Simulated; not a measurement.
Clean, relaxed (100) surface of WC, space group P-6m2 (No. 187) (top face towards +c; atoms held fixed, by place in the list: 1, 2, 3):

```xyz
6
Lattice="2.8276 0.0000 0.0000 0.0000 2.8984 0.0000 0.0000 0.0000 22.8569" Properties=species:S:1:pos:R:3 pbc="T T T"
C     1.4138    0.0000    8.5000
W     0.0000    1.4492    9.3367
C     1.4138    1.4492   11.0101
W     0.0000    0.0000   11.8475
C     1.4138    0.0000   13.5300
W     0.0000    1.4492   14.3061
```

Level of theory: DFT PBEsol, scalar-relativistic, plane waves, PAW. Plane waves to 420 eV, a k mesh through Γ of 10×10×1 on the computed 6-atom cell and Gaussian smearing (0.10 eV); no spin polarisation. The cell repeats along c with a dipole correction in the vacuum.

F (atom) is put at the bridge (C-W) at (0.25, 0.75) site, one adsorbate per 8.2 Å², and relaxed. E_ads counts from the clean slab and the free adsorbate (spin-polarised where it has unpaired electrons); negative means bound. Heights count from the highest slab atom after relaxation. Bonded neighbours lie within 1.25 times the sum of covalent radii (1.35 for H) and, on that scale, within 12 % of the closest. With the adsorbate the cell is lengthened along c to keep the vacuum.

(1) How strongly does it bind, and where does its anchoring atom end?

(2) How high does its anchoring atom sit over the highest slab atom, and what is the shortest contact with the surface?

(3) The clean face has a work function of 5.33 eV. How does the adsorbate change it?

Each end is the local minimum or symmetric point that its start leads to. The slab is only 5.9 Å thick, so the energies aren't converged with thickness.

Spin polarisation was left out, and a magnetic state may lie lower.

## Answers

(1) -6.03 eV; at (0.50, 0.50), 2 bonded neighbours (W).

(2) 1.52 Å; F–W 2.08 Å.

(3) By +0.09 eV.

Wall time of the runs, where recorded: PBEsol cell relaxation (2 atoms), 13 s on one thread; PBEsol relaxation (4 runs, 6 to 7 atoms), 34 s to 1.7 min each on 2 threads; PBEsol single point, 2.4 min on 4 threads. They ran on various AMD EPYC and Intel Xeon processors (where recorded). Each time covers all that its run computed. Some hosts were shared, and the program was a development build.
